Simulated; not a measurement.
ZrNb: a run of the program with trial settings.

```yaml
crystal:
  lattice:
    - [1.720188, -2.439556, 0.0]
    - [1.720188, 2.439556, 0.0]
    - [0.0, 0.0, 4.869488]
  atoms:
    - { symbol: Zr, position: [0.5, 0.5, 0.5] }
    - { symbol: Nb, position: [0.0, 0.0, 0.0] }
basis:
  ecutwfc: "16 Ha"
kpoints:
  mp_grid: { grid: [1, 5, 4] }
hamiltonian:
  xc: pbe
scf:
  occupations: { method: cold, width: 0.022 }
output:
  forces: true
  stress: true
  eigenvalues: true
```

Command:

```bash
dft run input.yaml --threads 1 --pin off --max-ram 1331MiB --backend cpu --events-out ev --progress --plain --runs-dir out
```

Output, shortened (HF is the Harris–Foulkes energy, dr2 the density residual in eV):

```text
Warning: crystal.symmetry: narrowed to the stabiliser of the k-point mesh — unitary ops 8 → 4; excluded 4 operations that carry a point of the 1×5×4 mesh (shift [0, 0, 0]) off the mesh (the run samples exactly the mesh kpoints.mp_grid names, as under crystal.symmetry.detect: false, and its converged state has the mesh's symmetry, not the crystal's …
Pseudopotential: Zr, paw, valence charge 12, recommended cutoff 420 eV (normal)
Pseudopotential: Nb, paw, valence charge 13, recommended cutoff 420 eV (normal)
Crystal: 2 atoms, lattice volume = 40.870 Å³
Basis set: ecut = 435.3821 eV, 849 PW (Γ), exchange–correlation on 48×48×72 points (8 copies of the dense FFT grid, shifted against one another)
Bands: 17, of which v1, the nominal top of the filled ones, is band 13 counted from 1 (12 counted from 0)
Symmetry: 4 space group operations
k-points: 9 of 20
Initial density: superposition of atomic densities, corrected by the library's trained network
SCF iter   1: HF=-8736.100384 eV  Δρ=6.96e-2  dr2=1.07e0
SCF iter   2: HF=-8735.953230 eV  S|Δr|=   2.66e-7  Δρ=3.01e-2  dr2=1.56e-1
SCF iter   3: HF=-8735.941297 eV  S|Δr|=   2.84e-7  Δρ=5.15e-3  dr2=6.55e-3
SCF iter   4: HF=-8735.941108 eV  S|Δr|=   6.03e-5  Δρ=9.52e-4  dr2=2.74e-4
SCF iter   5: HF=-8735.941137 eV  S|Δr|=   4.51e-5  Δρ=2.32e-4  dr2=2.03e-5
SCF iter   6: HF=-8735.941131 eV  S|Δr|=   6.31e-6  Δρ=4.65e-5  dr2=4.51e-7
SCF iter   7: F=-8735.941131 eV  HF=-8735.941131 eV  S|Δr|=   3.45e-7  Δρ=8.71e-6  dr2=9.99e-9
SCF 1 converged in 7 iterations: F = -8735.941131 eV  dr2 = 9.99e-9
SCF converged after 7 iterations
Stability not checked: this state was not tested for a lower state beside it, because cold or Methfessel-Paxton smearing, or corrected tetrahedra, fill the levels in a way that the test cannot read (fill_not_monotonic; see scf.lower_state_search)
Free energy (F): -8735.941131 eV
F+E_penalty+E_count: -8735.941146 eV  (lagrangian_ev)
E sigma→0 (E₀):  -8735.941131 eV
Entropy (-TS):   0.000000 eV (0.000 meV/atom)
Fermi energy:    15.974949 eV
Step filling:    the computed levels leave a gap of 0.1522 eV = 6.9 smearing widths at the electron count; against every level under it full and every level over it empty, smearing changes F+E_penalty+E_count by +2.70e-7 meV and its σ→0 estimate by -5.02e-6 meV
--- Forces (eV/Å), atoms counted from 1 ---
  atom   1  Zr     0.00000000     0.00000000     0.00000000
  atom   2  Nb     0.00000000     0.00000000     0.00000000
--- Stress (GPa, compression-positive) ---
       14.589279      19.037453       0.000000
       19.037452       3.162336       0.000000
        0.000000       0.000000      29.909946
  P = ⅓ Tr σ = 15.8872 GPa (158.872 kbar)
```

Settings here are deliberately varied, not converged.

Of two timed runs behind this (PBE single point; inputs of 2 atoms), the shorter took 1.9 s of wall time and the longer 3 s, on one thread (processor not recorded). The program was a development build.
